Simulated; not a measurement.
**Hf: stiffness from a series of strains**

```yaml
crystal:
  lattice:
    - [-1.80500, 1.80500, 1.80500]
    - [1.80500, -1.80500, 1.80500]
    - [1.80500, 1.80500, -1.80500]
  atoms:
    - { symbol: Hf, position: [0.00000, 0.00000, 0.00000] }
```

The cell comes from COD entry 1522789, which wasn't checked; take it as a given geometry.

No spin–orbit coupling, which matters for the heavy atoms here.

All numbers below come from DFT, PBE, all-electron LAPW, scalar-relativistic.

Settings: a Γ-centred 14×14×14 k mesh, Fermi–Dirac smearing of 0.05 eV, basis error target 0.5 meV/atom, no spin polarisation.

The strain is applied along the Cartesian axes of the cell as listed (γ is the engineering shear, twice εxy = εyz = εzx). Fractional coordinates are held (clamped ions).

σ is the change of stress from the unstrained cell, whose pressure is -4.88 GPa (positive in compression); in σ tension is positive, so slopes are stress–strain coefficients at that pressure. In a metal the k mesh adds noise.

Only quantities that a quadratic follows smoothly over the whole series are listed; rougher ones are left out.

| γ | σxy (GPa) |
| --- | --- |
| -0.0300 | -1.36 |
| -0.0200 | -0.93 |
| 0.0000 | 0.00 |
| 0.0100 | 0.49 |
| 0.0200 | 1.00 |
| 0.0300 | 1.50 |

Task: Fit the series and read off the stiffness at zero strain.

Result: Least-squares fits y = p0 + p1 x + p2 x² to the rows give σxy (GPa): p1 = 47.8, p2 = 75. So C44 (clamped ions) = 48 GPa.

Task: One run, at γ = -0.0100, is withheld. Predict its row.

Result: The fits give -0.47; the run gave -0.48.

Cost: 7 timed runs behind this took 9.8 to 38 s of wall time each (median 38 s), on one thread of Arm Neoverse V1 or Intel Xeon 6975P-C (Granite Rapids). Launch command: `dft run input.yaml --threads 1 --pin off --max-ram 3072MiB --backend cpu --events-out ev --progress --plain --runs-dir out`. The hosts were shared, and the program was a development build.
